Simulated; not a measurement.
Pb on a Ga site in GaAs

Computed with a plane-wave PAW code (scalar-relativistic, PAW set soft_2): PBEsol, collinear spin where a state has unpaired electrons to hold, 420 eV cutoff, k-mesh 2×2×2 shifted by half a step.

The relaxed host crystal (Kohn–Sham gap 0.43 eV over the whole zone):

```yaml
crystal:
  lattice:
    - [0.00000, 2.82893, 2.82893]
    - [2.82893, 0.00000, 2.82893]
    - [2.82893, 2.82893, 0.00000]
  atoms:
    - { symbol: Ga, position: [0.00000, 0.00000, 0.00000] }
    - { symbol: As, position: [0.25000, 0.25000, 0.25000] }
```

Supercell of 32 atoms, rows of the matrix [[-1,-1,3],[-1,-1,-1],[3,-1,-1]] times the cell vectors; Pb on a Ga site at (0.000, 0.000, 0.000) in fractions of the cell above. Atoms are relaxed at the host's cell; charged cells sit in a uniform background.

Distances from the Pb atom (Å), by shell of the perfect crystal:

```
shell  perfect crystal  charge 0  charge -1
 4 As             2.45      2.71       2.77
```

| charge | moment of the cell (μB) | moment on Pb (μB) | gap of the cell on the mesh (eV) | carriers |
| --- | --- | --- | --- | --- |
| 0 | 0.50 | 0.04 | 0.00 | in a band of the host or near its edge |
| -1 | 0.00 | 0.00 | 0.32 | in a band of the host or near its edge |

On this mesh the host's own supercell has a gap of 2.03 eV.

At charges 0 and -1 a carrier lies in a band of the host or at its edge (levels aligned by the semicore states), so it isn't shown to be bound to the defect (semilocal functionals spread carriers too far and can miss a bound one), and no level is taken from those states.

No formation energy is given, since the neutral cell holds a carrier in a band.

Relaxed cell at charge -1:

```
GaAs Pb_Ga charge -1
1.0
     5.6579    5.6579   -5.6579
    -5.6579   -5.6579   -5.6579
    -5.6579    5.6579    5.6579
Pb Ga As
1 15 16
Direct
  0.2500 0.5000 0.2500
  0.5036 0.2460 0.2500
  0.7500 0.0000 0.2500
  0.7500 0.5000 0.7500
  0.9960 0.5000 0.5036
  0.2500 0.2460 0.5036
  0.5040 0.0076 0.5040
  0.7576 0.7540 0.5040
  0.9960 0.7536 0.2500
  0.5036 0.5000 0.9960
  0.7424 0.2464 0.9964
  0.9964 0.2464 0.7424
  0.2500 0.0000 0.7500
  0.5040 0.7540 0.7576
  0.9964 0.9924 0.9964
  0.2500 0.7536 0.9960
  0.2500 0.5000 0.9673
  0.4954 0.2478 0.9978
  0.7524 0.0024 0.0046
  0.7476 0.5000 0.5022
  0.9673 0.5000 0.2500
  0.2500 0.2173 0.2500
  0.5022 0.9976 0.2500
  0.7476 0.7522 0.2500
  0.9978 0.7454 0.9978
  0.5022 0.5000 0.7476
  0.7524 0.2546 0.7524
  0.9978 0.2478 0.4954
  0.2500 0.9976 0.5022
  0.5327 0.7827 0.5327
  0.0046 0.0024 0.7524
  0.2500 0.7522 0.7476
```

Caveats: semilocal functionals make gaps too small, which shifts levels too; small supercell, so energies and levels can be off by tenths of an eV; the atoms kept the symmetry of the start, so a distorted state could lie lower.

Run times: 6 of the runs behind this took 1.2 s to 2.6 min of wall time each (median 8 s), on 8 threads of Arm Neoverse V1. Among them: PBEsol cell relaxation (2 atoms), 2.5 s; PBEsol phonon run, 7.3 s; PBEsol single point (32 atoms), 8.7 s; PBEsol relaxation (2 runs, 32 atoms), 42 s to 2.6 min each. Launch command: `dft run input.yaml --threads 8 --pin off --max-ram 16384MiB --backend cpu --events-out ev --progress --plain --runs-dir out`. Each time covers all that its run computed. The machines were shared, so the times are rough. The program was a development build.
